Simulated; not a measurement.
# AlH3O3: a single-point run

The task is a single point on AlH3O3 that gives the gradients at the nuclei.

Computed with an electronic-structure code (DFT, PBE, plane-wave PAW, default files, scalar-relativistic, unless a step's input says otherwise).

### Step 1. Starting point

It takes space group Pnma (No. 62, orthorhombic). Conventional cell: a = 5.019 Å, b = 7.048 Å, c = 5.034 Å, α = 90.00°, β = 90.00°, γ = 90.00°. Around Al (site symmetry -1) lie 6 O at 1.89 to 2.00 Å. Around H (site symmetry m) lie 1 O at 0.99 Å. Around H (site symmetry -1) lie 2 O at 1.23 Å. H (site symmetry m) has 2 O at 1.25 Å as nearest neighbours. O (site symmetry m) is surrounded by 1 H at 0.99 Å. O (site symmetry 1) has 2 H at 1.23 to 1.25 Å as nearest neighbours.

As a file:

```
Al H O
1.0
     5.01924    0.00000    0.00000
     0.00000    7.04835    0.00000
     0.00000    0.00000    5.03390
Al H O
4 12 12
Direct
  0.00000 0.50000 0.00000
  0.50000 0.00000 0.50000
  0.00000 0.00000 0.00000
  0.50000 0.50000 0.50000
  0.26344 0.25000 0.29379
  0.76344 0.25000 0.20621
  0.73656 0.75000 0.70621
  0.23656 0.75000 0.79379
  0.00000 0.00000 0.50000
  0.50000 0.50000 0.00000
  0.00000 0.50000 0.50000
  0.50000 0.00000 0.00000
  0.34863 0.25000 0.85274
  0.84863 0.25000 0.64726
  0.65137 0.75000 0.14726
  0.15137 0.75000 0.35274
  0.44261 0.25000 0.37617
  0.94261 0.25000 0.12383
  0.55739 0.75000 0.62383
  0.05738 0.75000 0.87617
  0.33831 0.07344 0.84865
  0.83831 0.42656 0.65135
  0.66169 0.57344 0.15135
  0.16169 0.92656 0.34865
  0.66169 0.92656 0.15135
  0.16169 0.57344 0.34865
  0.33831 0.42656 0.84865
  0.83831 0.07344 0.65135
```

### Step 2. Running it

The input, input.yaml:

```yaml
crystal:
  lattice:
    - [5.019237, 0.0, 0.0]
    - [0.0, 7.048355, 0.0]
    - [0.0, 0.0, 5.033902]
  atoms:
    - { symbol: Al, position: [0.0, 0.5, 0.0] }
    - { symbol: Al, position: [0.5, 0.0, 0.5] }
    - { symbol: Al, position: [0.0, 0.0, 0.0] }
    - { symbol: Al, position: [0.5, 0.5, 0.5] }
    - { symbol: H, position: [0.263438, 0.25, 0.293787] }
    - { symbol: H, position: [0.763438, 0.25, 0.206213] }
    - { symbol: H, position: [0.736562, 0.75, 0.706213] }
    - { symbol: H, position: [0.236562, 0.75, 0.793787] }
    - { symbol: H, position: [0.0, 0.0, 0.5] }
    - { symbol: H, position: [0.5, 0.5, 0.0] }
    - { symbol: H, position: [0.0, 0.5, 0.5] }
    - { symbol: H, position: [0.5, 0.0, 0.0] }
    - { symbol: H, position: [0.348628, 0.25, 0.852743] }
    - { symbol: H, position: [0.848628, 0.25, 0.647257] }
    - { symbol: H, position: [0.651372, 0.75, 0.147257] }
    - { symbol: H, position: [0.151372, 0.75, 0.352743] }
    - { symbol: O, position: [0.442615, 0.25, 0.376167] }
    - { symbol: O, position: [0.942615, 0.25, 0.123833] }
    - { symbol: O, position: [0.557385, 0.75, 0.623833] }
    - { symbol: O, position: [0.057385, 0.75, 0.876167] }
    - { symbol: O, position: [0.338309, 0.07344, 0.848646] }
    - { symbol: O, position: [0.838309, 0.42656, 0.651354] }
    - { symbol: O, position: [0.661691, 0.57344, 0.151354] }
    - { symbol: O, position: [0.161691, 0.92656, 0.348646] }
    - { symbol: O, position: [0.661691, 0.92656, 0.151354] }
    - { symbol: O, position: [0.161691, 0.57344, 0.348646] }
    - { symbol: O, position: [0.338309, 0.42656, 0.848646] }
    - { symbol: O, position: [0.838309, 0.07344, 0.651354] }
kpoints:
  mp_grid: { grid: [1, 1, 1] }
scf:
  occupations: { method: fermi_dirac, width: 0.02 }
  max_iter: 100
hamiltonian:
  xc: pbe
  pseudopotentials: { kind: paw }
output:
  forces: true
  stress: true
  populations: true
  efg:
    quadrupole_moments_barn: { Al: 0.1466, H: 0.00285783, O: -0.02558 }
    contact_densities: true
```

Started as:

```sh
> dft run input.yaml --threads 1 --pin off --max-ram 2560MiB --backend cpu --events-out ev --progress --plain --runs-dir out
```

**Question.** How will this run end, and is anything wrong with its input?

This run ends as converged. Convergence says nothing about whether the input makes sense.

Look at the input: kpoints.mp_grid.grid is [1, 1, 1]. The zone is sampled at a single point, which suits only large cells or molecules.

The test: set kpoints.mp_grid.grid to [5, 4, 5].

Of two timed runs behind this (inputs of 28 atoms), the shorter took 2.5 s of wall time and the longer 24 s, on one thread of Arm Neoverse V2. The hosts were shared, and the program was a development build.
